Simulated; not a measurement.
Runs of the program on TaC. It takes space group Fm-3m (No. 225, cubic). The conventional cell has a = 4.446 Å, b = 4.446 Å, c = 4.446 Å, α = 90.00°, β = 90.00°, γ = 90.00°. Ta (site symmetry m-3m) is surrounded by 6 C at 2.22 Å. C (site symmetry m-3m) is surrounded by 6 Ta at 2.22 Å.

```tsv
task	level	cell	k mesh	smearing	atoms under strain	gap on the mesh (eV)	pressure (GPa)	relaxed volume (Å³/atom)
single point	PBE	as given	10 × 10 × 10	gaussian 0.029 eV	-	none	6.6	-
relaxation of cell and atoms	BLYP+D4	relaxed	10 × 10 × 10	fermi-dirac 0.05 eV	-	-	0.0	(b)
single point	PBE	as given	10 × 10 × 10	gaussian 0.03 eV	-	none	6.6	-
relaxation of cell and atoms	RPBE+D4	relaxed	10 × 10 × 10	fermi-dirac 0.05 eV	-	-	0.0	11.05
elastic constants	LDA	as given	7 × 7 × 7	fermi-dirac 0.05 eV	relaxed	none	-7.5	-
relaxation of cell and atoms	revPBE	relaxed	10 × 10 × 10	fermi-dirac 0.05 eV	-	-	0.0	11.31
relaxation of cell and atoms	BLYP	relaxed	10 × 10 × 10	fermi-dirac 0.05 eV	-	-	0.0	11.57
relaxation of cell and atoms	revPBE+D3(BJ)	relaxed	10 × 10 × 10	fermi-dirac 0.05 eV	-	-	0.0	(a)
```

Alike in all rows: potentials or basis built-in PAW; no spin polarisation; cutoff (eV) 420.

Task: Estimate the missing entries.

Result: (a) 10.87; (b) 11.27.

Caveats: the PAW data sets come from PBE, with cores solved anew for the run's functional, which leaves a small shift of forces and pressure (some runs); the plane-wave basis is chosen anew once the cell has moved, so the energies of steps on either side of that aren't comparable (some runs); the cell is more than 3 GPa from zero pressure, which shifts response properties (some runs); elastic constants of metals need much finer meshes, so these are rough (some runs).

A k mesh can miss the band edges, and the runs leave out spin-orbit coupling on Ta.

A gap of «none» marks a metal or a gap under the smearing width.

Wall-clock times with 2 atoms in the input: PBE single point (2 runs), 0.56 s each; LDA elastic-constant run, 2.2 s; RPBE+D4 cell relaxation, 2.7 s; revPBE+D3(BJ) cell relaxation, 2.9 s; BLYP cell relaxation, 4.2 s; revPBE cell relaxation, 4.2 s; BLYP+D4 cell relaxation, 4.7 s. They ran on 2 threads of Arm Neoverse V1 or Arm Neoverse V2. Launch command: `dft run input.yaml --threads 2 --pin off --max-ram 5632MiB --backend cpu --events-out ev --progress --plain --runs-dir out`. The times give a sense of scale, and aren't a controlled comparison. The hosts were shared with other jobs. The program was a development build.
